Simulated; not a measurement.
Space group R-3m:H (No. 166). a = 2.927 Å, b = 2.927 Å, c = 15.595 Å, α = 90.00°, β = 90.00°, γ = 120.00°
```csv
atom,site,symmetry,x,y,z
Na,3a,-3m,0.0000,0.0000,0.0000
Co,3b,-3m,0.6667,0.3333,0.8333
O,6c,3m,0.3333,0.6667,0.8960
```

Equation of state of this NaCoO₂ structure (not necessarily the ground state), with shape and atoms relaxed at each volume where symmetry leaves them free. Theory: DFT PBE, scalar-relativistic, plane waves, PAW.

Settings: cutoff 420 eV, Γ-centred mesh 12×12×12 on the computed 4-atom cell, Gaussian smearing of 0.02 eV; no spin polarisation.

| V (Å³/atom) | E − E(largest V) (meV/atom) | P (GPa) | gap on mesh (eV) |
| --- | --- | --- | --- |
| 8.486 | 40.89 | 23.37 | 1.13 |
| 8.775 | 5.59 | 15.98 | 1.07 |
| 9.064 | -17.46 | 9.76 | 1.02 |
| 9.353 | -30.16 | 4.49 | 0.97 |
| 9.643 | -34.14 | 0.03 | 0.92 |
| 9.932 | -30.70 | -3.74 | 0.87 |
| 10.221 | -21.02 | -6.93 | 0.83 |
| 10.607 | 0.00 | -10.42 | 0.77 |

Q: Fit a third-order Birch–Murnaghan equation to E(V).

A: V0 = 9.65 Å³/atom, B0 = 136 GPa, B0' = 4.6.

Cost: 8 runs of about 4.7 core-minutes in all, on Arm Neoverse V2 (shared hosts).